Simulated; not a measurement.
# MnPt under changes of volume

One of the cells (14.656 Å³/atom); the others are scaled copies at fixed shape and fractional positions:

```
Pt Mn
1.0
     2.83000    0.00000    0.00000
     0.00000    2.83000    0.00000
     0.00000    0.00000    3.66000
Pt Mn
1 1
Direct
  0.50000 0.50000 0.50000
  0.00000 0.00000 0.00000
```

* Program: an electronic-structure code
* Functional: r2SCAN
* Potentials or basis: all-electron LAPW, scalar-relativistic
* Cutoff: 266 eV (chosen from the basis error)
* Basis error allowed: 0.001 eV/atom
* k mesh: 9 × 9 × 7
* Occupations: fermi-dirac, width 0.05 eV
* Spin: collinear spin, ferromagnetic start
* Starting moments: [0.0, 4.0] μB

| volume (Å³/atom) | energy over the lowest point (meV/atom) | pressure (GPa) | moment (μB per cell) |
| --- | --- | --- | --- |
| 13.777 | 67.00 | 19.1 | 4.36 |
| 14.070 | 37.00 | 13.6 | 4.38 |
| 14.363 | ? | ? | ? |
| 14.656 | 4.50 | 4.4 | 4.41 |
| 14.949 | 0.00 | 0.6 | 4.42 |
| 15.243 | 2.17 | -2.8 | 4.43 |
| 15.536 | 10.21 | -5.9 | 4.45 |

Q: What does the run at 14.363 Å³/atom give?

A: Energy over the lowest point 16.52 meV/atom; pressure 8.8 GPa; moment 4.39 μB per cell.

Worked out: A Birch-Murnaghan fit of order 3 (a polynomial in V^(-2/3)) to the other rows has its minimum at 15.00 Å³/atom with B0 = V·E''(V) = 182 GPa and B' = 5.1 at fixed shape and positions, which overstates the stiffness. It gives 16.52 meV/atom at 14.363 Å³/atom, against the run's 16.52, and -dE/dV = 8.8 GPa, against 8.8. A straight line through the other rows of the moment, of slope 0.0485 μB per Å³/atom, gives 4.39 μB, against the run's 4.39.

Energies are extrapolated to zero smearing.

Timing: 7 timed runs behind this (r2SCAN single point; inputs of 2 atoms) needed 53 to 58 s of wall time each (median 55 s), on 2 threads of Arm Neoverse V1. Launch command: `dft run input.yaml --threads 2 --pin off --max-ram 6144MiB --backend cpu --events-out ev --progress --plain --runs-dir out`. The hosts were shared, so the times are rough. The program was a development build.
